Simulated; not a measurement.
# Cu2O (Cuprite) (Pn-3m): reference runs

Reference runs on Cu2O (Cuprite): the cell as given and a disturbed copy.

Program: an electronic-structure code. These are calculated values, not measurements. Logs are shortened: lines on timing, memory, paths and dates and some standing lists are left out, and cuts for length are marked.

**Measured values to compare with.**

From “Importance of surface oxygen vacancies for ultrafast hot carrier relaxation and transport in Cu2O”, 2021, arxiv:2103.03167, for a bulk crystal of Cu2O: band gap 2.17 eV (direct).

How close the calculation comes is told below.

### 1 The structure

The structure is cubic, space group Pn-3m (No. 224). Conventional cell: a = 4.260 Å, b = 4.260 Å, c = 4.260 Å, α = 90.00°, β = 90.00°, γ = 90.00°. Around Cu (site symmetry -3m) lie 2 O at 1.84 Å. O (site symmetry -43m) has 4 Cu at 1.84 Å as nearest neighbours.

### 2 Single point, PBEsol

The input, input.yaml:

```yaml
crystal:
  lattice:
    - [4.26, 0.0, 0.0]
    - [0.0, 4.26, 0.0]
    - [0.0, 0.0, 4.26]
  atoms:
    - { symbol: Cu, position: [0.75, 0.25, 0.75] }
    - { symbol: Cu, position: [0.75, 0.75, 0.25] }
    - { symbol: Cu, position: [0.25, 0.75, 0.75] }
    - { symbol: Cu, position: [0.25, 0.25, 0.25] }
    - { symbol: O, position: [0.5, 0.5, 0.5] }
    - { symbol: O, position: [0.0, 0.0, 0.0] }
hamiltonian:
  xc: pbesol
  pseudopotentials: { kind: paw }
kpoints:
  mp_grid: { grid: [6, 6, 6] }
scf:
  occupations: { method: fermi_dirac, width: 0.05 }
output:
  forces: true
  stress: true
  eigenvalues: true
```

Potentials or basis: built-in PAW.

Started as:

```
dft run input.yaml --threads 2 --pin off --max-ram 5632MiB --backend cpu --events-out ev --progress --plain --runs-dir out
```

Log:

```text
Warning: RAYON_NUM_THREADS=2 ignored (pool sized by the plan → 2); use --threads N
Engine: dft, x86_64-unknown-linux-gnu
Pseudopotentials: kind: paw
Pseudopotential: Cu, paw, valence charge 19, recommended cutoff 420 eV (normal), Cu.paw
Pseudopotential: O, paw, valence charge 6, recommended cutoff 420 eV (normal), O.paw
Functional definition: PBEsol
  exchange = pbesol_x
  correlation = pbesol_c
Crystal: 6 atoms, lattice volume = 77.309 Å³
Basis set: ecut = 420 eV, 1503 PW (Γ), exchange–correlation on 60×60×60 points (8 copies of the dense FFT grid, shifted against one another)
Bands: 53, of which v1, the nominal top of the filled ones, is band 44 counted from 1 (43 counted from 0)
Symmetry: 48 space group operations
Space group: Pn-3m (ITA 224), of the structure as read, at distance tolerance 4.3e-5 Å
k-points: 20 of 216
Non-local potential: Cu, projectors of the file, l = 0: 3, l = 1: 2, l = 2: 3, l = 3: 1
Non-local potential: O, projectors of the file, l = 0: 2, l = 1: 2, l = 2: 1
PAW form: soft (Blöchl's): semilocal exchange-correlation on the pseudo side does not see the compensation charge
PAW frozen core: Cu, regenerated for the run's functional, and the local potential with it (the file was generated under x = pbe(κ = 0.804, μ = 0.2195149727645171), c = pbe(β = 0.06672455060314922))
PAW frozen core: O, regenerated for the run's functional, and the local potential with it (the file was generated under x = pbe(κ = 0.804, μ = 0.2195149727645171), c = pbe(β = 0.06672455060314922))
PAW one-centre angular grid: Cu, 590 points (default); XC on 64 Gauss nodes
PAW one-centre angular grid: O, 110 points (default); XC on 64 Gauss nodes
Initial density: superposition of atomic densities (neutral atoms: chi_scale 0, normalization atom), corrected by the library's trained network
Initial wavefunctions: pseudopotential atomic-orbital guess
Functional: x = pbesol(κ = 0.804, μ = 0.12345679012345678), c = pbesol(β = 0.046)
SCF iter   1: F=—  HF=-27473.971449 eV  |F-HF|=—  |Δ(HF+E_count)|=         —  Δρ=1.99e-2  dr2=2.01e-1  ethr=1.77e-3  ⟨swp⟩=6.1  Hψ=3853  notcnv=0  defer=3
preconditioner: auto → Resta (q_TF=auto, 2.788 Å⁻¹)  ε∞=11.2  [insulator: Δε(μ)=0.493 eV  Ē_g=9.883 eV  σ=0.050 eV  W_gap=0.98  n_scr=26 (ndim 8)  ℏωp=31.6 eV  f_vac=0.023  D(μ)=0.01/eV (n_scr^D=0)  ε∞_Penn≈11.2]
SCF iter   2: F=—  HF=-27473.938555 eV  |F-HF|=—  |Δ(HF+E_count)|=   3.29e-2  Δρ=9.73e-3  dr2=3.78e-2  ethr=2.28e-4  ⟨swp⟩=2.1  Hψ=1878  notcnv=0  defer=54
SCF iter   3: F=—  HF=-27473.924550 eV  |F-HF|=—  |Δ(HF+E_count)|=   1.40e-2  Δρ=3.98e-3  dr2=8.30e-3  ethr=4.30e-5  ⟨swp⟩=2.0  Hψ=1791  notcnv=0  defer=34
automatic band count: iteration 3 solves 52 bands in place of 53: the levels show a gap, and the empty bands left out lie too high to hold charge; the band table lists the bands solved (type scf.n_extra_bands for more)
SCF iter   4: F=—  HF=-27473.923223 eV  |F-HF|=—  |Δ(HF+E_count)|=   1.33e-3  Δρ=1.37e-3  dr2=1.27e-3  ethr=9.43e-6  ⟨swp⟩=1.9  Hψ=1225  notcnv=0  defer=34
SCF iter   5: F=—  HF=-27473.923035 eV  |F-HF|=—  |Δ(HF+E_count)|=   1.88e-4  Δρ=3.83e-4  dr2=6.76e-5  ethr=1.44e-6  ⟨swp⟩=2.2  Hψ=1354  notcnv=0  defer=34
SCF iter   6: F=—  HF=-27473.922963 eV  |F-HF|=—  |Δ(HF+E_count)|=   7.20e-5  Δρ=7.89e-5  dr2=4.33e-6  ethr=7.68e-8  ⟨swp⟩=2.0  Hψ=1508  notcnv=0  defer=34
SCF iter   7: F=—  HF=-27473.922963 eV  |F-HF|=—  |Δ(HF+E_count)|=   1.22e-8  Δρ=3.81e-5  dr2=9.19e-7  ethr=4.91e-9  ⟨swp⟩=1.0  Hψ=1006  notcnv=0  defer=34
SCF iter   8: F=-27473.922963 eV  HF=-27473.922963 eV  |F-HF|=1.31e-9  |Δ(HF+E_count)|=   1.10e-8  Δρ=2.67e-6  dr2=4.86e-9  ethr=1.14e-10  ⟨swp⟩=6.1  Hψ=4101  notcnv=0
SCF 1 converged in 8 iterations: F = -27473.922963 eV  dr2 = 4.86e-9
SCF converged after 8 iterations
Free energy (F): -27473.922963 eV
Harris-Foulkes:  -27473.922963 eV  (|F-HF|=1.31e-9)
Internal energy: -27473.922849 eV  (E = F + TS)
E sigma→0 (E₀):  -27473.922906 eV
Entropy (-TS):   -0.000114 eV (-0.019 meV/atom)
Fermi energy:    11.124921 eV
--- Per-component energies (eV) ---
  E_band       = -1839.512164
  E_kinetic    = 1543.122308
  E_local      = -19733.116625  (includes V_loc(G=0)·N_el)
  E_nonlocal   = 1684.261623
  E_hartree    = 8599.087757
  E_xc         = -493.695079
  E_vxc        = -637.857518  (∫ρ·V_xc dr)
  E_paw        = -6824.225013  (= ΣΔE_a)
  E_vpaw       = -1894.108131  (= ΣTr[D̂ρ^β])
  E_aug_tail   = 0.005945  (compensation charges beyond the density's cutoff)
  E_ewald      = -12250.259150
  E_core_change = 0.895385  (= ΣΔE_core)
  E_smearing   = -0.000114  (= −TS)
  E_closure    = 0.000000  (closes the sum)
  Σ components = -27473.922963   (vs F -27473.922963, Δ=0.00e0)
--- Forces (eV/Å), atoms counted from 1 ---
  atom   1  Cu     0.00000000    -0.00000000     0.00000000
  atom   2  Cu    -0.00000000    -0.00000000    -0.00000000
  atom   3  Cu     0.00000000    -0.00000000    -0.00000000
  atom   4  Cu     0.00000000    -0.00000000    -0.00000000
  atom   5  O     -0.00000000     0.00000000     0.00000000
  atom   6  O      0.00000000    -0.00000000     0.00000000
  max |Σ_I F_I| component: 3.47e-18 eV/Å
--- Stress (GPa, compression-positive) ---
       -3.249270       0.000000       0.000000
        0.000000      -3.249270       0.000000
        0.000000       0.000000      -3.249270
  P = ⅓ Tr σ = -3.2493 GPa (-32.493 kbar)
--- Band table (eV; the first three rows and the last of 20) ---
  k-point 0: bands = ["-100.9252", "-100.9238", "-100.9238", "-100.9238", "-58.6407", "-58.6261", "-58.6261", "-58.6261", "-58.3949", "-58.3949", "-58.3872", "-58.3872", "-58.3872", "-58.3837", "-58.3837", "-58.3837", "-9.3141", "-8.5445", "3.4820", "3.4820", "3.4820", "5.8896", "5.9486", "5.9486", "5.9486", "7.7959", "7.7959", "7.9130", "7.9130", "7.9130", "8.8203", "8.8203", "8.9277", "8.9277", "8.9277", "9.0764", "9.0764", "9.0764", "9.2791", "9.2791", "9.2791", "10.8279", "10.8279", "10.8279", "11.3260", "11.9741", "11.9741", "18.6934", "18.6934", "18.6934", "20.0566", "20.0566"]
  k-point 1: bands = ["-100.9251", "-100.9239", "-100.9237", "-100.9237", "-58.6397", "-58.6271", "-58.6261", "-58.6261", "-58.3944", "-58.3942", "-58.3877", "-58.3870", "-58.3870", "-58.3845", "-58.3839", "-58.3839", "-9.2619", "-8.5951", "3.5520", "3.5855", "3.5855", "5.3416", "5.6862", "5.6862", "6.3577", "7.8448", "7.9132", "7.9565", "8.1102", "8.1102", "8.8066", "8.8400", "8.8674", "8.9652", "8.9652", "8.9793", "9.1316", "9.1316", "9.1419", "9.2546", "9.2546", "9.9458", "10.7586", "10.7586", "11.5668", "12.4173", "12.9152", "18.2152", "18.5621", "18.5621", "18.7359", "19.4638"]
  k-point 2: bands = ["-100.9249", "-100.9241", "-100.9238", "-100.9238", "-58.6370", "-58.6297", "-58.6261", "-58.6261", "-58.3930", "-58.3922", "-58.3891", "-58.3866", "-58.3866", "-58.3866", "-58.3843", "-58.3843", "-9.1198", "-8.7344", "3.7712", "3.8632", "3.8632", "4.7037", "5.1688", "5.1688", "6.8122", "7.8103", "7.9952", "8.2344", "8.4402", "8.4402", "8.6121", "8.6846", "8.7738", "8.8943", "8.9176", "8.9176", "9.0494", "9.0781", "9.1786", "9.1786", "9.4251", "9.4251", "10.5722", "10.5722", "12.2211", "13.5042", "13.5326", "16.7699", "18.3014", "18.3014", "18.4016", "18.6919"]
  k-point 19: bands = ["-100.9242", "-100.9241", "-100.9241", "-100.9241", "-58.6412", "-58.6260", "-58.6260", "-58.6260", "-58.3942", "-58.3942", "-58.3942", "-58.3841", "-58.3841", "-58.3839", "-58.3839", "-58.3839", "-9.1282", "-8.6251", "3.5807", "3.5807", "3.5807", "5.0488", "5.0488", "5.0488", "7.5724", "7.5724", "7.5724", "8.2985", "8.2985", "8.5417", "8.5417", "8.5417", "8.8798", "8.8798", "8.8798", "9.0886", "9.0886", "9.0886", "9.2248", "9.2248", "9.8201", "10.2609", "10.2609", "10.2609", "13.1956", "13.1956", "13.1956", "15.6679", "15.6679", "15.6679", "17.7672", "18.4532"]
```

It took 3.2 s on 2 threads of Intel Xeon Platinum 8259CL at 2.50GHz (Skylake/Cascade Lake), shared host; peak memory 0.43 GiB.

Results:

```yaml
Free_energy: -27473.9230 eV
Pressure: -3.2 GPa
Band_gap_on_the_k_mesh: 0.50 eV, direct
```

Caveat: the pressure holds a Pulay correction of +0.4 GPa for the finite cutoff; the PAW data sets come from PBE, with cores solved anew for the run's functional, which leaves a small shift of forces and pressure.

### 3 Single point, PBEsol (atoms moved at random, drawn with an rms of 0.05 Å)

The input, input.yaml:

```yaml
crystal:
  lattice:
    - [4.26, 0.0, 0.0]
    - [0.0, 4.26, 0.0]
    - [0.0, 0.0, 4.26]
  atoms:
    - { symbol: Cu, position: [0.749158, 0.238441, 0.741063] }
    - { symbol: Cu, position: [0.749895, 0.745854, 0.236654] }
    - { symbol: Cu, position: [0.244385, 0.754534, 0.755755] }
    - { symbol: Cu, position: [0.255272, 0.254842, 0.248605] }
    - { symbol: O, position: [0.496757, 0.508016, 0.504654] }
    - { symbol: O, position: [-0.001274, 0.002518, -0.000322] }
hamiltonian:
  xc: pbesol
  pseudopotentials: { kind: paw }
kpoints:
  mp_grid: { grid: [6, 6, 6] }
scf:
  occupations: { method: fermi_dirac, width: 0.05 }
output:
  forces: true
  stress: true
  eigenvalues: true
```

Potentials or basis: built-in PAW.

Started as:

```
dft run input.yaml --threads 2 --pin off --max-ram 5632MiB --backend cpu --events-out ev --progress --plain --runs-dir out
```

Run time: 29 s. Hardware: 2 threads of Intel Xeon Platinum 8259CL at 2.50GHz (Skylake/Cascade Lake), shared host; peak memory 0.61 GiB.

It converged, with:

| Quantity | Value |
| --- | --- |
| Free energy | -27473.8894 eV |
| Pressure | -3.2 GPa |
| Largest force | 0.547 eV/Å |
| Band gap on the k mesh | 0.50 eV, direct |

Forces on the atoms (eV/Å):
```
Cu  -0.259  0.392 -0.137
Cu  -0.300 -0.177  0.421
Cu   0.298 -0.228 -0.254
Cu  -0.155 -0.050 -0.035
O    0.280 -0.174 -0.176
O    0.135  0.237  0.180
```

Stress tensor (GPa, compression positive):
```
-3.20 -0.60 -0.69
-0.60 -3.21  0.24
-0.69  0.24 -3.22
```

Levels at points of the mesh, in eV from the valence-band top:
| k point | band 40 | band 41 | band 42 | band 43 | band 44 | band 45 | band 46 | band 47 | band 48 | band 49 |
| --- | --- | --- | --- | --- | --- | --- | --- | --- | --- | --- |
| (0.00, 0.00, 0.00) | -1.55 | -1.54 | -0.01 | -0.01 | 0.00 | 0.50 | 1.16 | 1.17 | 7.82 | 7.84 |
| (0.00, 0.00, -0.50) | -1.65 | -1.20 | -1.14 | -0.42 | -0.39 | 2.19 | 2.25 | 4.11 | 4.23 | 7.29 |
| (0.00, -0.50, 0.00) | -1.65 | -1.21 | -1.13 | -0.43 | -0.38 | 2.18 | 2.25 | 4.13 | 4.21 | 7.29 |
| (0.00, -0.50, -0.50) | -1.46 | -1.24 | -1.16 | -0.69 | -0.60 | 1.82 | 1.89 | 3.78 | 3.82 | 6.71 |
| (-0.50, 0.00, 0.00) | -1.65 | -1.19 | -1.15 | -0.42 | -0.39 | 2.19 | 2.24 | 4.16 | 4.17 | 7.32 |
| (-0.50, 0.00, -0.50) | -1.46 | -1.22 | -1.15 | -0.67 | -0.62 | 1.82 | 1.87 | 3.79 | 3.82 | 6.68 |
| (-0.50, -0.50, 0.00) | -1.47 | -1.22 | -1.17 | -0.66 | -0.62 | 1.80 | 1.89 | 3.79 | 3.82 | 6.69 |
| (-0.50, -0.50, -0.50) | -1.60 | -1.00 | -0.58 | -0.57 | -0.56 | 2.31 | 2.41 | 2.44 | 4.76 | 4.80 |

Caveat: the pressure holds a Pulay correction of +0.4 GPa for the finite cutoff; the PAW data sets come from PBE, with cores solved anew for the run's functional, which leaves a small shift of forces and pressure.

### 4 Comparison with measurements

Step 2. Measured gap of Cu2O: 2.17 eV (direct; quoted in “Importance of surface oxygen vacancies for ultrafast hot carrier relaxation and transport in Cu2O”, 2021, arxiv:2103.03167). This calculation gives 0.50 eV (-1.67 eV). So large a miss can be the level of theory's own, or it may mean another phase, state or a wrong row. The value is that of PBEsol on a finite k mesh, which can miss the band edges, without temperature or zero-point motion. Semilocal functionals fall short of measured gaps as a rule.
